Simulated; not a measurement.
Starting structure of a cell relaxation (symmetry kept):

```
Hf Ni
1.0
     0.00000    3.45300    3.45300
     3.45300    0.00000    3.45300
     3.45300    3.45300    0.00000
Hf Ni
2 4
Direct
  0.50000 0.50000 0.50000
  0.75000 0.75000 0.75000
  0.12500 0.12500 0.12500
  0.62500 0.12500 0.12500
  0.12500 0.12500 0.62500
  0.12500 0.62500 0.12500
```

Theory: DFT r2SCAN, scalar-relativistic, plane waves, PAW.

Cutoff 500 eV; k points 10×10×10 on the computed 6-atom cell (Γ-centred); Gaussian smearing, width 0.10 eV; no spin polarisation.

Q: What does it relax to?

A: The volume decreases by 0.24 Å³/atom to 13.48 Å³/atom, and the energy falls by 2.6 meV/atom. Final structure:
```cif
data_structure
_symmetry_space_group_name_H-M 'Fd-3m:1'
_symmetry_Int_Tables_number 227
_cell_length_a 6.8647
_cell_length_b 6.8647
_cell_length_c 6.8647
_cell_angle_alpha 90.000
_cell_angle_beta 90.000
_cell_angle_gamma 90.000
_cell_volume 323.49
loop_
_atom_site_label
_atom_site_type_symbol
_atom_site_symmetry_multiplicity
_atom_site_Wyckoff_symbol
_atom_site_fract_x
_atom_site_fract_y
_atom_site_fract_z
_atom_site_occupancy
Hf1 Hf 8 a 0.50000 0.00000 0.50000 1
Ni1 Ni 16 d 0.12500 0.62500 0.12500 1
```

Course of the relaxation (steps run on the plane waves of an earlier cell, and the basis is chosen afresh near the end, so energy and pressure can step there; trial steps that raised the energy were taken back; energies are free energies):

```json
{"step": "1", "E − E_final (meV/atom)": "2.6", "P (GPa)": "-3.38", "V (Å³/atom)": "13.72"}
{"step": "2", "E − E_final (meV/atom)": "-0.1", "P (GPa)": "0.34", "V (Å³/atom)": "13.45"}
{"step": "3", "E − E_final (meV/atom)": "-0.1", "P (GPa)": "-0.01", "V (Å³/atom)": "13.48"}
{"step": "4", "E − E_final (meV/atom)": "0.0", "P (GPa)": "-0.02", "V (Å³/atom)": "13.48"}
```

Spin–orbit coupling is left out, which can shift energies with elements as heavy as these.

Timing: a run of the r2SCAN cell relaxation behind this (6 atoms in its input) took 3.7 min on one thread of Arm Neoverse V1, with a peak memory of 0.75 GiB. Command: `dft run input.yaml --threads 1 --pin off --max-ram 2560MiB --backend cpu --events-out ev --progress --plain --runs-dir out`. The host was shared, and the program was a development build.
